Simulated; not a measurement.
# Ti4CuAg: what symmetry allows forces and stress to be

```
Ti Cu Ag
1.0
     2.91921    0.00000    0.00000
     0.00000    3.00142    0.01250
     0.00000    0.04794   10.68098
Ti Cu Ag
4 1 1
Cartesian
  1.4691 1.4918 1.9667
  0.0181 0.0118 6.9679
  0.0181 0.0362 3.7130
  1.4691 1.5575 8.7268
  1.4301 1.5247 5.3467
  -0.0257 0.0000 0.0000
```

Method: DFT PBE, scalar-relativistic, plane waves, PAW.

Cutoff 420 eV; k points 10×10×4 on the computed 6-atom cell (Γ-centred); Gaussian smearing, width 0.10 eV; no spin polarisation.

This distorted cell has space group P2, with 2 operations.

Q: Without a calculation: in which directions can each atom feel a force?

A: A force must be left unchanged by every operation that keeps its atom in place, so it lies in the space that those operations leave fixed. Atoms that the group maps onto each other feel forces of one size.
```tsv
atom	site symmetry	operations at the site	equivalent to atom	allowed force (Cartesian)
Ti1	1	1	1	any direction
Ti2	1	1	2	any direction
Ti3	1	1	2	any direction
Ti4	1	1	1	any direction
Cu5	2	2	5	along (1.00, 0.00, 0.00)
Ag6	2	2	6	along (1.00, 0.00, 0.00)
```

That leaves 8 independent force components of 18, tied by 1 condition that the forces sum to zero, so 7 remain. A relaxation in this cell that keeps the symmetry moves the atoms in these directions alone.

Q: And the stress tensor?

A: It must be invariant under the point group, which leaves 4 independent components: xz, xy vanish.

Q: Do the computed values obey this?

A: Yes. Forces (eV/Å):
```
Ti1 -0.029  0.233 -0.370
Ti2 -0.156  0.243 -0.249
Ti3 -0.156 -0.243  0.249
Ti4 -0.029 -0.233  0.370
Cu5  0.242  0.000  0.000
Ag6  0.128  0.000  0.000
```

Stress (GPa, compression positive, xx yy zz yz xz xy): 7.96 4.16 9.29 -1.17 0.00 0.00. The program imposes the same operations on density, forces and stress, so this confirms the analysis and is no independent test of the calculation.

Cost: the PBE single point behind this (6 atoms in its input) took 54 s of wall time on one thread (processor not recorded). The program was a development build.
